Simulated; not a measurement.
**How far is PAW off for YbPb?**

```yaml
crystal:
  lattice:
    - [3.56486, 0.00000, 0.00000]
    - [0.00000, 3.56486, 0.00000]
    - [0.00000, 0.00000, 4.58198]
  atoms:
    - { symbol: Yb, position: [0.50000, 0.50000, 0.50000] }
    - { symbol: Pb, position: [0.00000, 0.00000, 0.00000] }
```

Atom numbers follow the list: Yb1, Pb2.

Structure from Materials Project entry mp-2673 (possibly hypothetical), not relaxed further.

Where the f shell is localised, expect the real compound to differ from this run without U.

Spin–orbit coupling is left out, though it moves levels of the heavy atoms by tenths of an eV or more.

Levels of theory: DFT, LDA, PAW with the program's default frozen-core files, scalar-relativistic; DFT, LDA, all-electron PAW with datasets made for the crystal, scalar-relativistic; DFT, LDA, all-electron LAPW, scalar-relativistic.

For PAW: a Γ-centred 12×12×9 k mesh, Fermi–Dirac smearing of 0.03 eV, cutoff 420 eV, no spin polarisation; the PAW files were made with PBE, and the program remakes their frozen cores for this functional. The crystal-made all-electron datasets (AE datasets) take a cutoff of 280 eV at this cell. LAPW targets a basis error of 0.5 meV/atom. The runs share mesh, smearing and spin set-up. Plane-wave (PAW) pressures include the program's estimate of the Pulay term.

Stress and pressure are positive in compression.

Spin–orbit coupling is left out, which moves gradients at and beside heavy atoms by some per cent and at worst by a factor of two.

In a metal, gradients converge slowly with the k mesh: the values move by tens of per cent from one mesh to another, at times in sign, so only the comparison on one mesh counts.

Levels count from the Fermi level.

```
                             quantity     PAW  AE datasets    LAPW
                       pressure (GPa)   -4.35        -4.35   -4.35
                      stress xx (GPa)   -4.13        -4.12   -4.12
                      stress zz (GPa)   -4.80        -4.79   -4.79
       highest filled level at X (eV)  -0.319       -0.322  -0.321
         lowest empty level at X (eV)   1.057        1.060   1.060
       highest filled level at R (eV)  -0.309       -0.311  -0.311
         lowest empty level at R (eV)   3.681        3.684   3.684
field gradient Vzz at Yb1 (10²¹ V/m²)   -3.90        -4.00       –
field gradient Vzz at Pb2 (10²¹ V/m²)  -43.88       -43.80       –
```

PAW's pressure differs from the LAPW value by about 0.01 GPa or less.

Timing: 3 timed runs behind this (inputs of 2 atoms) took 28 s to 2.1 min of wall time each, on one thread (processor not recorded). The program was a development build.
